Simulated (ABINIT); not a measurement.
# ZrSnTe (P4/nmm) in ABINIT: relaxation of cell and atoms with PBEsol

Aim: the relaxation of cell and atoms of ZrSnTe with PBEsol.

All numbers are computed with ABINIT 10.8.3 (patched build); they aren't measurements. Logs are shortened: lines on timing, memory, paths and dates and some standing lists are left out, and cuts for length are marked. The log counts tension as positive stress, the text compression.

**1. Starting point**

The structure is tetragonal, space group P4/nmm (No. 129). Conventional cell: a = 4.097 Å, b = 4.097 Å, c = 8.786 Å, α = 90.00°, β = 90.00°, γ = 90.00°. Te (site symmetry 4mm) is surrounded by 5 Zr at 3.07 to 3.13 Å. Around Sn (site symmetry -4m2) lie 4 Sn at 2.90 Å and 4 Zr at 3.09 Å. Zr (site symmetry 4mm) is surrounded by 5 Te at 3.07 to 3.13 Å and 4 Sn at 3.09 Å.

The cell comes from a database or a generator and needn't be the stable form of this composition.

**2. Relaxation of cell and atoms, PBEsol**

run.abi

```
pp_dirpath "./"
pseudos "Te.GGA_PBE-JTH.xml, Sn.GGA_PBE-JTH.xml, Zr.GGA_PBE-JTH.xml"

acell 3*1.0 Angstrom
rprim
     4.0970792600     0.0000000000     0.0000000000
     0.0000000000     4.0970792600     0.0000000000
     0.0000000000     0.0000000000     8.7858365800
ntypat 3
znucl 52 50 40
natom 6
typat 1 1 2 2 3 3
xred
     0.0000000000     0.5000000000     0.3805865400
     0.5000000000     0.0000000000     0.6194134600
     0.5000000000     0.5000000000     0.0000000000
     0.0000000000     0.0000000000     0.0000000000
     0.0000000000     0.5000000000     0.7364346300
     0.5000000000     0.0000000000     0.2635653700
chkprim 0
chksymtnons 0
tolsym 1.0e-6

ecut 598.650497 eV
pawecutdg 44.0
pawxcdev 0

kptopt 1
ngkpt 5 5 2
nshiftk 1
shiftk 0.0 0.0 0.0

ixc -116133

nband 39
occopt 3
tsmear 0.05 eV

nstep 100
tolvrs 1.0e-9

iomode 3
prtwf 0
prtden 0
prteig 0
prtebands 0
enunit 2

ionmov 2
ntime 60
tolmxf 0.0005
optcell 2
dilatmx 1.08
ecutsm 0.5
```

Potentials or basis: JTH PAW PBE v2.0.

Command:

```sh
$ mpirun --bind-to none -np 4 abinit run.abi > log 2>&1
```

run.abo:

```text
.Version 10.8.3 of ABINIT
 Symmetries : space group P4/n m m (#129); Bravais tP (primitive tetrag.)
================================================================================
 Values of the parameters that define the memory need of the present run
     intxc =       0    ionmov =       2      iscf =      17    lmnmax =      18
     lnmax =       6     mgfft =      80  mpssoang =       3    mqgrid =    5355
     natom =       6  nloc_mem =       2    nspden =       1   nspinor =       1
    nsppol =       1      nsym =      16    n1xccc =       1    ntypat =       3
    occopt =       3   xclevel =       2
       mpw =        6216          nfft =      103680          nkpt =          12
Pmy_natom=         2
 PAW method is used; the additional fine FFT grid is defined by:
   mgfftf=       108    nfftf =    270000
================================================================================
================================================================================

--------------------------------------------------------------------------------
------------- Echo of variables that govern the present computation ------------
--------------------------------------------------------------------------------
 -outvars: echo values of preprocessed input variables --------
            acell      1.8897261259E+00  1.8897261259E+00  1.8897261259E+00 Bohr
              amu      1.27600000E+02  1.18710000E+02  9.12240000E+01
          chkprim           0
      chksymtnons           0
          dilatmx      1.08000000E+00
             ecut      2.20000000E+01 Hartree
           ecutsm      5.00000000E-01 Hartree
           enunit           2
           ionmov           2
              ixc     -116133
         kptrlatt        5    0    0      0    5    0      0    0    2
          kptrlen      3.32056498E+01
            natom           6
            nband          39
            ngfft          36      36      80
          ngfftdg          50      50     108
             nkpt          12
            nstep         100
             nsym          16
            ntime          60
           ntypat           3
           occopt           3
          optcell           2
        pawecutdg      4.40000000E+01 Hartree
         pawxcdev           0
           prtden           0
        prtebands           0
           prteig           0
            prtwf           0
            rprim      4.0970792600E+00  0.0000000000E+00  0.0000000000E+00
                       0.0000000000E+00  4.0970792600E+00  0.0000000000E+00
                       0.0000000000E+00  0.0000000000E+00  8.7858365800E+00
          spgroup         129
           tolmxf      5.00000000E-04
           tolsym      1.00000000E-06
           tolvrs      1.00000000E-09
           tsmear      1.83746611E-03 Hartree
            typat      1  1  2  2  3  3
           useylm           1
           xangst      0.0000000000E+00  2.0485396300E+00  3.3437711450E+00
                       2.0485396300E+00  0.0000000000E+00  5.4420654350E+00
                       2.0485396300E+00  2.0485396300E+00  0.0000000000E+00
                       0.0000000000E+00  0.0000000000E+00  0.0000000000E+00
                       0.0000000000E+00  2.0485396300E+00  6.4701943110E+00
                       2.0485396300E+00  0.0000000000E+00  2.3156422690E+00
            xcart      0.0000000000E+00  3.8711788588E+00  6.3188116917E+00
                       3.8711788588E+00  0.0000000000E+00  1.0284013231E+01
                       3.8711788588E+00  3.8711788588E+00  0.0000000000E+00
                       0.0000000000E+00  0.0000000000E+00  0.0000000000E+00
                       0.0000000000E+00  3.8711788588E+00  1.2226895229E+01
                       3.8711788588E+00  0.0000000000E+00  4.3759296939E+00
             xred      0.0000000000E+00  5.0000000000E-01  3.8058654000E-01
                       5.0000000000E-01  0.0000000000E+00  6.1941346000E-01
                       5.0000000000E-01  5.0000000000E-01  0.0000000000E+00
                       0.0000000000E+00  0.0000000000E+00  0.0000000000E+00
                       0.0000000000E+00  5.0000000000E-01  7.3643463000E-01
                       5.0000000000E-01  0.0000000000E+00  2.6356537000E-01
            znucl       52.00000   50.00000   40.00000

================================================================================

 chkinp: Checking input parameters for consistency.

================================================================================
== DATASET  1 ==================================================================

--- !DatasetInfo
[... 974 lines left out ...]
    6      2.02168493065627    -0.00000000000000     2.30181978811992

 cartesian forces (hartree/bohr) at end:
    1     -0.00000000000000    -0.00000000000000     0.00007739121291
    2      0.00000000000000     0.00000000000000    -0.00007739121291
    3     -0.00000000000000    -0.00000000000000     0.00000000000000
    4     -0.00000000000000     0.00000000000000     0.00000000000000
    5     -0.00000000000000    -0.00000000000000     0.00013710493004
    6      0.00000000000000     0.00000000000000    -0.00013710493004
 frms,max,avg= 5.2479797E-05 1.3710493E-04   0.000E+00  0.000E+00  0.000E+00 h/b

 cartesian forces (eV/Angstrom) at end:
    1     -0.00000000000000    -0.00000000000000     0.00397961617518
    2      0.00000000000000     0.00000000000000    -0.00397961617518
    3     -0.00000000000000    -0.00000000000000     0.00000000000000
    4     -0.00000000000000     0.00000000000000     0.00000000000000
    5     -0.00000000000000    -0.00000000000000     0.00705021896843
    6      0.00000000000000     0.00000000000000    -0.00705021896843
 frms,max,avg= 2.6986197E-03 7.0502190E-03   0.000E+00  0.000E+00  0.000E+00 e/A
 length scales=  7.640861663630  7.640861663630 16.437254648900 bohr
              =  4.043369861313  4.043369861313  8.698220564106 angstroms
 Fermi (or HOMO) energy (hartree) =   0.13891   Average Vxc (hartree)=  -0.40593
 Eigenvalues (hartree) for nkpt=  12  k points:
 kpt#   1, nband= 39, wtk=  0.02000, kpt=  0.0000  0.0000  0.0000 (reduced coord)
  -1.68622   -1.68621   -0.88039   -0.88039   -0.88038   -0.88038   -0.87906   -0.87844
  -0.66921   -0.66069   -0.65483   -0.65182   -0.65182   -0.64422   -0.64422   -0.64356
  -0.64151   -0.63525   -0.35131   -0.28458   -0.26407   -0.03735   -0.03335    0.01238
   0.01238    0.01405    0.04222    0.04222    0.06716    0.09674    0.09674    0.11846
   0.13896    0.14218    0.16114    0.16507    0.17038    0.17038    0.23194
      occupation numbers for kpt#   1
   2.00000    2.00000    2.00000    2.00000    2.00000    2.00000    2.00000    2.00000
   2.00000    2.00000    2.00000    2.00000    2.00000    2.00000    2.00000    2.00000
   2.00000    2.00000    2.00000    2.00000    2.00000    2.00000    2.00000    2.00000
   2.00000    2.00000    2.00000    2.00000    2.00000    2.00000    2.00000    1.99997
   0.98720    0.28897    0.00001    0.00000    0.00000    0.00000    0.00000
 prteigrs : prtvol=0 or 1, do not print more k-points.

 Fermi (or HOMO) energy (eV) =   3.77990   Average Vxc (eV)= -11.04602
 Eigenvalues (   eV  ) for nkpt=  12  k points:
 kpt#   1, nband= 39, wtk=  0.02000, kpt=  0.0000  0.0000  0.0000 (reduced coord)
 -45.88439  -45.88401  -23.95651  -23.95651  -23.95628  -23.95628  -23.92048  -23.90360
 -18.21017  -17.97826  -17.81870  -17.73692  -17.73692  -17.53001  -17.53001  -17.51215
 -17.45648  -17.28599   -9.55951   -7.74380   -7.18569   -1.01637   -0.90752    0.33677
   0.33677    0.38227    1.14889    1.14889    1.82746    2.63244    2.63244    3.22335
   3.78118    3.86883    4.38483    4.49189    4.63640    4.63640    6.31139
 prteigrs : prtvol=0 or 1, do not print more k-points.

--- !EnergyTerms
iteration_state     : {dtset: 1, itime: 7, icycle: 1, }
comment             : Components of total free energy in Hartree
kinetic             :  5.26841898654798E+01
hartree             :  8.73659171126307E+01
xc                  : -3.52546461467358E+01
Ewald energy        : -1.72298037174769E+02
psp_core            :  2.02053422490944E+01
local_psp           : -2.54459795821644E+02
PAW spherical_terms :  5.04824908444883E+01
internal            : -2.51274539071456E+02
'-kT*entropy'       : -7.49034015179836E-04
total_energy        : -2.51275288105471E+02
total_energy_eV     : -6.83754891870812E+03
...

--- !EnergyTermsDC
iteration_state     : {dtset: 1, itime: 7, icycle: 1, }
comment             : '"Double-counting" decomposition of free energy'
band_energy         : -3.16646486975796E+01
Ewald energy        : -1.72298037174769E+02
psp_core            :  2.02053422490944E+01
xc_dc               : -9.19814128566793E+01
PAW spherical_terms :  2.44642275299398E+01
internal            : -2.51274528949993E+02
'-kT*entropy'       : -7.49034015179836E-04
total_energy_dc     : -2.51275277984008E+02
total_energy_dc_eV  : -6.83754864328910E+03
...

--- !EnergyTermsWithPAWCore
iteration_state     : {dtset: 1, itime: 7, icycle: 1, }
comment             : 'Components of total free energy, including PAW core contributions'
Total energy        : -3.31263955941639E+04
Total energy DC     : -3.31263955840425E+04
Total energy (eV)   : -9.01415145449958E+05
Total energy DC (eV): -9.01415145174539E+05
...

 rms coord change=  8.3321E-04   atom, delta coord (reduced):
     1       -0.000000000000      0.000000000000      0.002261033950
     2        0.000000000000     -0.000000000000     -0.002261033950
     3        0.000000000000      0.000000000000     -0.000000000000
     4       -0.000000000000     -0.000000000000     -0.000000000000
     5        0.000000000000      0.000000000000     -0.001065742899
     6        0.000000000000     -0.000000000000      0.001065742899

 Cartesian components of stress tensor (hartree/bohr^3)
  sigma(1 1)=  1.46238349E-06  sigma(3 2)=  0.00000000E+00
  sigma(2 2)=  1.46238349E-06  sigma(3 1)=  0.00000000E+00
  sigma(3 3)=  2.60459466E-06  sigma(2 1)=  0.00000000E+00

-Cartesian components of stress tensor (GPa)         [Pressure= -5.4226E-02 GPa]
- sigma(1 1)=  4.30248077E-02  sigma(3 2)=  0.00000000E+00
- sigma(2 2)=  4.30248077E-02  sigma(3 1)=  0.00000000E+00
- sigma(3 3)=  7.66298205E-02  sigma(2 1)=  0.00000000E+00

== END DATASET(S) ==============================================================
================================================================================

 -outvars: echo values of variables after computation  --------
            acell      7.6408616636E+00  7.6408616636E+00  1.6437254649E+01 Bohr
           etotal     -2.5127527798E+02
            fcart     -3.3037568377E-30 -3.6134840412E-30  7.7391212913E-05
                       3.3037568377E-30  3.4069992389E-30 -7.7391212913E-05
                      -0.0000000000E+00 -8.2593920942E-31  4.5175090336E-21
                      -0.0000000000E+00  8.2593920942E-31  4.5175090705E-21
                      -8.2593920942E-31 -2.0648480236E-31  1.3710493004E-04
                       8.2593920942E-31  4.1296960471E-31 -1.3710493004E-04
           strten      1.4623834892E-06  1.4623834893E-06  2.6045946596E-06
                       0.0000000000E+00  0.0000000000E+00  0.0000000000E+00
           xangst     -7.1127044080E-31  2.0216849307E+00  3.3300926407E+00
                       2.0216849307E+00 -4.2367809903E-32  5.3681279235E+00
                       2.0216849307E+00  2.0216849307E+00 -4.1762407229E-19
                      -1.8410174120E-31 -1.1041679780E-30 -4.1762407224E-19
                       9.9524567384E-31  2.0216849307E+00  6.3964007760E+00
                       2.0216849307E+00 -2.6486658818E-31  2.3018197881E+00
             xred     -1.7591030878E-31  5.0000000000E-01  3.8284757395E-01
                       5.0000000000E-01 -1.0478341422E-32  6.1715242605E-01
                       5.0000000000E-01  5.0000000000E-01 -4.8012587081E-20
                      -4.5531758784E-32 -2.7308112191E-31 -4.8012587076E-20
                       2.4614262558E-31  5.0000000000E-01  7.3536888710E-01
                       5.0000000000E-01 -6.5506396214E-32  2.6463111290E-01
 Calculation completed.
```

Run time: 4.4 min. Hardware: 4 MPI ranks of Arm Neoverse V2, shared host; peak memory 0.72 GiB.

What came out:

* Free energy: -6837.5486 eV
* Relaxed volume: 23.70 Å³/atom
* Relaxed cell: a = 4.043 Å, b = 4.043 Å, c = 8.698 Å, α = 90.00°, β = 90.00°, γ = 90.00°
* Space group after relaxing (to 0.05 Å): P4/nmm (No. 129)
* Energy gained by relaxing: 9.6 meV/atom
* Ionic steps: 7
* Pressure after relaxing: -0.1 GPa
* Largest force after relaxing: 0.007 eV/Å
* Band gap on the k mesh: none (metal or under the smearing width)
* Valence electrons inside the program's atomic spheres: Te 3.17; Sn 12.14; Zr 9.00

Forces on the atoms (eV/Å):
```
Te   0.000  0.000  0.004
Te   0.000  0.000 -0.004
Sn   0.000  0.000  0.000
Sn   0.000  0.000  0.000
Zr   0.000  0.000  0.007
Zr   0.000  0.000 -0.007
```

The path:
| step | energy change (eV) | largest force (eV/Å) | pressure (GPa) | volume (Å³) |
| --- | --- | --- | --- | --- |
| 1 | 0.0000 | 0.1255 | -3.13 | 147.48 |
| 2 | -0.0245 | 0.1267 | -2.36 | 146.07 |
| 3 | -0.0554 | 0.1181 | 0.19 | 141.89 |
| 4 | -0.0558 | 0.1086 | 0.05 | 142.09 |
| 5 | -0.0568 | 0.0697 | -0.13 | 142.35 |
| 6 | -0.0574 | 0.0249 | -0.15 | 142.35 |
| 7 | -0.0575 | 0.0070 | -0.05 | 142.21 |

Final structure:
```
CELL_PARAMETERS angstrom
4.04337 0.00000 0.00000
0.00000 4.04337 0.00000
0.00000 0.00000 8.69822
ATOMIC_POSITIONS crystal
Te 0.00000 0.50000 0.38285
Te 0.50000 0.00000 0.61715
Sn 0.50000 0.50000 0.00000
Sn 0.00000 0.00000 0.00000
Zr 0.00000 0.50000 0.73537
Zr 0.50000 0.00000 0.26463
```

Levels at points of the mesh, in eV from the Fermi level:
```
           k point  band 28  band 29  band 30  band 31  band 32  band 33  band 34  band 35  band 36  band 37
(0.00, 0.00, 0.00)    -2.63    -1.95    -1.15    -1.15    -0.56     0.00     0.09     0.60     0.71     0.86
(0.00, 0.00, 0.50)    -2.57    -2.43    -2.19    -1.11    -1.11     0.47     0.49     0.60     0.71     1.14
```

Caveat: the PAW data sets were made with another functional, which shifts forces and pressure a little. The run has no spin-orbit coupling, so splittings on Te are missing.
